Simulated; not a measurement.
Runs of the program on Ta2C. Symmetry: P-3m1, No. 164, trigonal system. The conventional cell has a = 3.106 Å, b = 3.106 Å, c = 4.946 Å, α = 90.00°, β = 90.00°, γ = 120.00°. Ta (site symmetry 3m) is surrounded by 3 C at 2.18 Å. Around C (site symmetry -3m) lie 6 Ta at 2.18 Å.

```tsv
task	level	potentials or basis	spin	U	cell	k mesh	cutoff (eV)	smearing	hubbard projectors	double counting	points for each segment of the path	broadening	other keys	mesh quality	gap on the mesh (eV)	pressure (GPa)	largest force (eV/Å)
projected density of states	r2SCAN0	built-in PAW	off	-	volume scaled by 0.88	7 × 7 × 4	500	methfessel-paxton 0.01 eV	-	-	-	-	-	not flagged	none	(c)	1.73
electrostatic potential	PBE+D4+U	PseudoDojo standard (PBE files)	SOC, no magnetisation	Ta d U = 7 eV	volume scaled by 1.25	10 × 10 × 6	1116	methfessel-paxton 0.1 eV	ortho-atomic (the default)	fll (the default)	-	-	-	not flagged	1.84	(b)	1.43
band structure	r2SCAN+rVV10	built-in PAW earlier set	off	-	as given	10 × 10 × 6	820	fermi-dirac 0.15 eV	-	-	14	-	scf.mixing.preconditioner = resta; …	not flagged	none	-0.6	0.26
relaxation of cell and atoms	PBEsol+D4+U	built-in PAW	off	Ta d U = 4.0 eV	relaxed from: atoms moved at random, drawn with an rms of 0.15 Å	8 × 8 × 4	550	fermi-dirac 0.15 eV	atomic	fll (the default)	-	-	basis.ecutwfc = 550 eV; hamiltonian.dispersion = d4; …	not flagged	-	0.0	-
relaxation of the atoms	PBE	SPMS NC	off	-	atoms relaxed from: atoms moved at random, drawn with an rms of 0.02 Å	8 × 8 × 4	1034	gaussian 0.05 eV	-	-	-	-	-	not flagged	-	3.4	-
band structure	RPBE+D3(BJ)	built-in PAW	off	-	atoms moved at random, drawn with an rms of 0.15 Å	8 × 8 × 4	420	methfessel-paxton 0.1 eV	-	-	14	-	-	not flagged	none	-28.5	2.64
density of states	r2SCAN0+D3(BJ)	built-in PAW	off	-	atoms moved at random, drawn with an rms of 0.05 Å	5 × 5 × 3	500	gaussian 0.1 eV	-	-	-	-	-	coarse	none	-5.4	1.54
band structure	PBEsol	built-in PAW	SOC, no magnetisation	-	atoms moved at random, drawn with an rms of 0.15 Å	8 × 8 × 4	400	gaussian 0.15 eV	-	-	14	-	scf.occupations.method = gaussian; scf.occupations.width = 0.15; …	not flagged	none	-0.8	2.87
single point	HSE03	PseudoDojo standard (PBEsol files)	off	-	as given	5 × 5 × 3	1116	methfessel-paxton 0.1 eV	-	-	-	-	-	coarse	none	0.9	(a)
optical spectrum	revPBE	built-in PAW	off	-	volume scaled by 0.92	10 × 10 × 6	420	tetrahedron	-	-	-	0.1 eV	-	not flagged	none	-	-
```

Problem. Estimate the missing entries.

Solution. (a) 0.36; (b) -21.2; (c) 47.0.

Caveats: some runs use coarse meshes; the PAW data sets come from PBE, with cores solved anew for the run's functional, which leaves a small shift of forces and pressure (some runs); the thresholds are loose for stress (some runs); pairwise dispersion overbinds metals, which lowers pressure and volume (some runs); the U is typed as a test and isn't derived for this compound (some runs); spin-orbit coupling is left out, which moves the levels of the heavy elements (some runs); the electronic state changed during the relaxation (some runs); the plane-wave basis is chosen anew once the cell has moved, so the energies of steps on either side of that aren't comparable (some runs).

A k mesh can miss the band edges, and rows without SOC leave out spin-orbit coupling on Ta.

A gap of «none» marks a metal or a gap under the smearing width.

The runs don't all hold the same shells in valence.

Timing: 10 timed runs behind this (inputs of 3 atoms) needed 4.6 to 70 s of wall time each (median 37 s), on 2 threads of Arm Neoverse V2 or Intel Xeon 6975P-C (Granite Rapids). Of these: RPBE+D3(BJ) band structure, 8.6 s; HSE03 single point, 23 s; PBE relaxation, 37 s; PBEsol+D4+U cell relaxation, 47 s; PBEsol band structure with spin-orbit coupling, 66 s. Launch command: `dft run input.yaml --threads 2 --pin off --max-ram 5120MiB --backend cpu --events-out ev --progress --plain --runs-dir out`. This isn't a like-for-like benchmark. The hosts were shared, and the program was a development build.
